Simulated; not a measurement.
Gradients around a point defect in AgBr with a Br vacancy

Defect: a Br vacancy, cell charge +1, 53 atoms; a supercell of AgBr (rock salt type, Fm-3m) built from a structure deposited in the COD (the entry's cell lengths or inner coordinates differ somewhat from later room-temperature determinations), with all atoms left at the host's positions.

```cif
data_Ag27Br26
_symmetry_space_group_name_H-M 'Fm-3m'
_symmetry_Int_Tables_number 225
_cell_length_a 17.2209
_cell_length_b 17.2209
_cell_length_c 17.2209
_cell_angle_alpha 90.000
_cell_angle_beta 90.000
_cell_angle_gamma 90.000
loop_
_atom_site_label
_atom_site_type_symbol
_atom_site_symmetry_multiplicity
_atom_site_Wyckoff_symbol
_atom_site_fract_x
_atom_site_fract_y
_atom_site_fract_z
Ag1 Ag 32 f 0.3333 0.8333 0.8333
Ag2 Ag 24 e 0.5000 0.0000 0.8333
Ag6 Ag 48 h 0.8333 0.1667 0.0000
Ag27 Ag 4 a 0.0000 0.5000 0.5000
Br28 Br 48 i 0.6667 0.1667 0.0000
Br31 Br 32 f 0.8333 0.1667 0.1667
Br41 Br 24 e 0.0000 0.5000 0.3333
```

One atom of each set is listed; the run and its k-mesh use a cell of 53 atoms with edges of 12.18, 12.18, 12.18 Å.

The vacancy sits at fractional position (0.5000, 0.0000, 0.0000).

Method: Kohn–Sham DFT, PBE, plane waves and PAW, scalar-relativistic, 420 eV cutoff, Γ-centred 2×2×2 k-points, Fermi–Dirac smearing 0.01 eV, cell charge +1.

Conventions: |V_zz| ≥ |V_yy| ≥ |V_xx|, η = (V_xx − V_yy)/V_zz, C_Q = eQV_zz/h.

Moments used: Q(79Br) = 308.7 mb. A dash for C_Q marks nuclei without such a moment.

(1) What gradients do the nuclei at and around the defect feel?

## Answers

(1) The run is not spin-polarised.

```
site  atoms alike  distance (Å)  V_zz (10²¹ V/m²)     η  C_Q (MHz)
 Ag2            6          2.87              4.88  0.00          –
Br28           12          4.06              5.27  0.15       39.3
 Ag1            8          4.97             0.022  0.00          –
Br41            6          5.74             -0.50  0.00      -3.74
 Ag6           12          6.42             -0.53  0.66          –
Br31            8          7.03             -0.50  0.00      -3.75
Ag27            1          8.61              0.00     –          –
```

In the pure host every site is cubic and has no gradient, so all of these come from the defect and its images; values under about 0.05 can also be numerical noise.

The defect repeats with the cell of 53 atoms, so it feels its images. Ag6, Br31 and Ag27 lie about as near to a second image as to the first, so V_zz and η there (zeros too) aren't those beside a lone defect. A uniform background compensates the cell's charge. Without spin–orbit coupling (the program notes it for Ag) the gradients can shift by some per cent, and by up to a factor of two as the program warns. With a gap of 0.4 eV on this mesh, small gradients can still move by 0.1 × 10²¹ V/m² or more as the k-mesh gets denser. The neighbours have not yet relaxed around the defect (largest force 0.32 eV/Å), and relaxing can change the values around it severalfold.

Hardware: 4 threads of Intel Xeon 6975P-C (Granite Rapids) (x86_64; 32 cores open to the job, memory cap 8.0 GiB, no GPU), a shared host with a load of 0.5 a core. Wall time 29 s, CPU time 1.9 min, peak memory 6.3 GiB.
